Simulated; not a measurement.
# Generalised stacking fault in Al₃Ru₂

Method: DFT r2SCAN, scalar-relativistic, plane waves, PAW. Settings: plane waves to 500 eV, k-mesh 15×15×4 (Γ-centred), Gaussian smearing 0.15 eV. No spin polarisation. Energies are free energies at this smearing, counted from the undisturbed cell; pressure is positive in compression.

The starting cell (relaxed at this level; with this scan's settings it stands at 0.1 GPa; it needn't be the usual structure):

```
CELL_PARAMETERS angstrom
-3.07731 0.00000 0.00000
0.00000 -3.07731 0.00000
0.00000 0.00000 14.27432
ATOMIC_POSITIONS crystal
Al 0.50000 0.50000 0.25000
Al 0.00000 0.00000 0.75000
Al 0.50000 0.50000 0.05615
Al 0.00000 0.00000 0.55615
Al 0.00000 0.00000 0.94385
Al 0.50000 0.50000 0.44385
Ru 0.50000 0.50000 0.85592
Ru 0.00000 0.00000 0.35592
Ru 0.50000 0.50000 0.64408
Ru 0.00000 0.00000 0.14408
```

The cut lies on the cell's a–b face, a (0 0 1) plane (indices in the standard cell, whose axes needn't be the Cartesian ones shown) of area 9.47 Å², between layers 1.60 Å apart. Vector c is tilted by f times 1·a − 1·b (length 4.352 Å) with the atoms' Cartesian places fixed: one unrelaxed fault a cell. The cell is metallic on the mesh throughout.

```tsv
f	γ (mJ/m²)	shear traction, the slope of γ along the slip (GPa)
0.0000	0	0.0
0.1667	2311	70.2
0.3333	10643	146.2
0.5000	?	0.0
```

Give the withheld values.

γ (mJ/m²) at f = 0.5000: 17694.

Cost: 4 runs of about 11 core-minutes in all, on Arm Neoverse V2 (shared hosts).